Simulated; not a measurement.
ZnSiP2:

```
CELL_PARAMETERS angstrom
-2.68670 2.68670 5.23003
2.68670 -2.68670 5.23003
2.68670 2.68670 -5.23003
ATOMIC_POSITIONS crystal
Zn 0.75000 0.25000 0.50000
Zn 0.00000 0.00000 0.00000
P 0.14230 0.62500 0.01730
P 0.60770 0.12500 0.98270
P 0.87500 0.85770 0.48270
P 0.37500 0.39230 0.51730
Si 0.25000 0.75000 0.50000
Si 0.50000 0.50000 0.00000
```

The cell is a database's computed one.

- Program: an electronic-structure code
- Task: relaxation of cell and atoms
- Functional: PBE
- Potentials or basis: SPMS NC
- Cutoff: 816 eV (not typed: the program's choice for these potentials)
- k mesh: 7 × 7 × 7
- Occupations: fermi-dirac, width 0.05 eV
- Spin: no spin polarisation

At the start: volume 18.88 Å³/atom.

Q: Where does the relaxation end?

A: It ends after 6 steps and the volume is 19.37 Å³/atom (+2.6 %); space group I-42d (No. 122, to 0.05 Å).

Step by step:
```tsv
step	energy change (eV)	largest force (eV/Å)	volume (Å³)
1	0.0000	0.0405	151.01
2	-0.0240	0.0073	153.54
3	-0.0271	0.0032	154.85
4	-0.0277	0.0032	154.85
5	-0.0277	0.0001	154.94
6	-0.0277	0.0001	154.94
```

Final structure:
```cif
data_structure
_symmetry_space_group_name_H-M 'P 1'
_symmetry_Int_Tables_number 1
_cell_length_a 6.5179
_cell_length_b 6.5179
_cell_length_c 6.5179
_cell_angle_alpha 130.847
_cell_angle_beta 130.847
_cell_angle_gamma 72.056
_cell_volume 154.94
loop_
_atom_site_label
_atom_site_type_symbol
_atom_site_fract_x
_atom_site_fract_y
_atom_site_fract_z
_atom_site_occupancy
Zn1 Zn 0.75000 0.25000 0.50000 1
Zn2 Zn 0.00000 0.00000 0.00000 1
P1 P 0.14253 0.62500 0.01753 1
P2 P 0.60747 0.12500 0.98247 1
P3 P 0.87500 0.85747 0.48247 1
P4 P 0.37500 0.39253 0.51753 1
Si1 Si 0.25000 0.75000 0.50000 1
Si2 Si 0.50000 0.50000 0.00000 1
```

Caveat: the plane-wave basis is chosen anew once the cell has moved, so the energies of steps on either side of that aren't comparable.

Run time: the PBE cell relaxation behind this (8 atoms in its input) took 1.9 min of wall time on 4 threads of Arm Neoverse V1, with a peak memory of 0.96 GiB. The command was `dft run input.yaml --threads 4 --pin off --max-ram 11264MiB --backend cpu --events-out ev --progress --plain --runs-dir out`. The host was shared with other jobs. The program was a development build.
